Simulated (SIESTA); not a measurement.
VClO:

```
V Cl O
1.0
     3.30000    0.00000    0.00000
     0.00000    3.78000    0.00000
     0.00000    0.00000    7.91000
V Cl O
2 2 2
Cartesian
  1.6500 0.0000 7.0019
  0.0000 1.8900 0.9081
  0.0000 0.0000 5.3163
  1.6500 1.8900 2.5937
  0.0000 0.0000 0.3623
  1.6500 1.8900 7.5477
```

Program: SIESTA 5.4.2. Alike in all runs: spin collinear, ferromagnetic start; cell as given; k mesh 8 × 7 × 4; smearing fermi-dirac 0.05 eV; grid cutoff 800 Ry; energy shift 0.003 Ry.

Question: Order these runs on this cell by their pressure, lowest first.
A. level LDA; potentials or basis PseudoDojo 0.4 standard (LDA files), DZP (energy shift 0.003 Ry; two zetas on semicore shells)
B. level BLYP; potentials or basis PseudoDojo 0.4 standard (PBE files), DZP (energy shift 0.003 Ry; two zetas on semicore shells)
C. level PBEsol; potentials or basis PseudoDojo 0.4 standard (PBEsol files), DZP (energy shift 0.003 Ry; two zetas on semicore shells)

Answer: A (-5.2 GPa), C (-1.3 GPa), B (7.5 GPa).

Caveats: the basis of atomic orbitals isn't converged, which shifts pressures, moduli and gaps; the potentials were made for another functional, which shifts forces and pressure (some runs).

Not every run made on this cell is shown here.

Wall times with 6 atoms in the input: LDA band structure, 2.9 min on one thread of Arm Neoverse V1; BLYP band structure, 6.4 min on one thread of Intel Xeon Platinum 8375C (Ice Lake); PBEsol single point, 10 min on one thread of Intel Xeon at 2.5 GHz (Skylake/Cascade Lake). Each time covers all that its run computed. The hosts were shared with other jobs, which can slow a run.
